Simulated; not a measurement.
Runs of the program on TaSeS. It takes space group P3m1 (No. 156, trigonal). The conventional cell has a = 3.433 Å, b = 3.433 Å, c = 6.400 Å, α = 90.00°, β = 90.00°, γ = 120.00°. Around Ta (site symmetry 3m) lie 3 S at 2.49 Å and 3 Se at 2.62 Å. Se (site symmetry 3m) has 3 Ta at 2.62 Å as nearest neighbours. S (site symmetry 3m) has 3 Ta at 2.49 Å as nearest neighbours. The cell comes from a database or a generator and needn't be the stable form of this composition.

```tsv
task	level	U	cell	points for each segment of the path	hubbard projectors	double counting	gap on the mesh (eV)	pressure (GPa)	relaxed volume (Å³/atom)	largest force (eV/Å)
band structure	PBEsol+U	Ta d U = 8 eV	as given	14	ortho-atomic (the default)	fll (the default)	none	(b)	-	0.33
band structure	PBEsol+U	Ta d U = 6 eV	as given	14	ortho-atomic (the default)	fll (the default)	none	-1.5	-	0.33
relaxation of cell and atoms	PBEsol+D3(BJ)-ATM	-	relaxed	-	-	-	none	0.0	18.61	-
band structure	PBEsol+U	Ta d U = 1 eV	as given	14	ortho-atomic (the default)	fll (the default)	none	-4.0	-	0.41
band structure	PBEsol+U	Ta d U = 3 eV	as given	14	ortho-atomic (the default)	fll (the default)	none	-3.1	-	0.38
relaxation of cell and atoms	PBEsol+D3(BJ)	-	relaxed	-	-	-	none	0.0	18.44	-
band structure	PBEsol+U	Ta d U = 2 eV	as given	14	ortho-atomic (the default)	fll (the default)	none	-3.5	-	0.39
band structure	PBEsol	-	as given	14	-	-	none	-4.4	-	(a)
```

Alike in all rows: potentials or basis built-in PAW; no spin polarisation; k mesh 9 × 9 × 4; cutoff (eV) 420; smearing fermi-dirac 0.05 eV.

Q: Estimate the missing entries.

A: (a) 0.43; (b) 0.2.

Caveats: the PAW data sets come from PBE, with cores solved anew for the run's functional, which leaves a small shift of forces and pressure; spin-orbit coupling is left out, which moves the levels of the heavy elements (some runs); this functional lacks dispersion, which binds the layers, so the pressure and a relaxed spacing across them are unreliable (some runs); U without spin polarisation on a metal has little footing (some runs); the plane-wave basis is chosen anew once the cell has moved, so the energies of steps on either side of that aren't comparable (some runs); the volume moved by over 15 % (some runs).

A k mesh can miss the band edges, and the runs leave out spin-orbit coupling on Se, Ta.

A gap of «none» marks a metal or a gap under the smearing width.

Time and hardware: 8 timed runs behind this (inputs of 3 atoms) took 22 to 58 s of wall time each (median 24 s), on 2 threads of Intel Xeon at 2.5 GHz (Skylake/Cascade Lake). For example: PBEsol band structure, 22 s; PBEsol+U band structure (5 runs), 23 to 24 s each; PBEsol+D3(BJ) cell relaxation, 58 s. Launch command: `dft run input.yaml --threads 2 --pin off --max-ram 5632MiB --backend cpu --events-out ev --progress --plain --runs-dir out`. This isn't a like-for-like benchmark. The hosts were shared, and the program was a development build.
